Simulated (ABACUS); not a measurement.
**LiTiTe2 under changes of volume**

One of the cells (23.854 Å³/atom); the others are scaled copies at fixed shape and fractional positions:

```
Te Ti Li
1.0
     4.00215    0.00000    0.00000
    -2.00107    3.46596    0.00000
     0.00000    0.00000    6.87855
Te Ti Li
2 1 1
Direct
  0.66667 0.33333 0.76136
  0.33333 0.66667 0.23864
  0.00000 0.00000 0.00000
  0.00000 0.00000 0.50000
```

The cell comes from a database or a generator and needn't be the stable form of this composition.

| Item | Value |
| --- | --- |
| Program | ABACUS 3.10.1 |
| Functional | PBE |
| Potentials or basis | PseudoDojo NC SR 0.4.1 PBE standard |
| Cutoff | 1143 eV |
| Density cutoff | 4572 eV |
| Basis | plane waves |
| k mesh | 8 × 8 × 4 |
| Occupations | fermi-dirac, width 0.05 eV |
| Spin | no spin polarisation |

```csv
volume (Å³/atom),energy over the lowest point (meV/atom),pressure (GPa),largest force (eV/Å)
22.422,8.95,2.9,0.454
22.899,2.55,1.5,0.306
23.376,0.00,0.3,0.173
23.854,0.91,-0.8,0.049
24.331,?,?,?
24.808,11.72,-2.7,0.172
25.285,21.03,-3.5,0.270
```

What does the run at 24.331 Å³/atom give?

Energy over the lowest point 4.92 meV/atom; pressure -1.8 GPa; largest force 0.066 eV/Å.

Worked out: A Birch-Murnaghan fit of order 3 (a polynomial in V^(-2/3)) to the other rows has its minimum at 23.48 Å³/atom with B0 = V·E''(V) = 56 GPa and B' = 4.3 at fixed shape and positions, which overstates the stiffness. It gives 4.92 meV/atom at 24.331 Å³/atom, against the run's 4.92, and -dE/dV = -1.8 GPa, against -1.8.

Energies are extrapolated to zero smearing.

Run times: 7 timed runs behind this (PBE equation of state; inputs of 4 atoms) took 31 to 36 s of wall time each (median 32 s), on 4 MPI ranks of Intel Xeon Platinum 8488C (Sapphire Rapids). Launch command: `OMP_NUM_THREADS=1 mpirun -np 4 abacus > log`. The hosts were shared with other jobs.
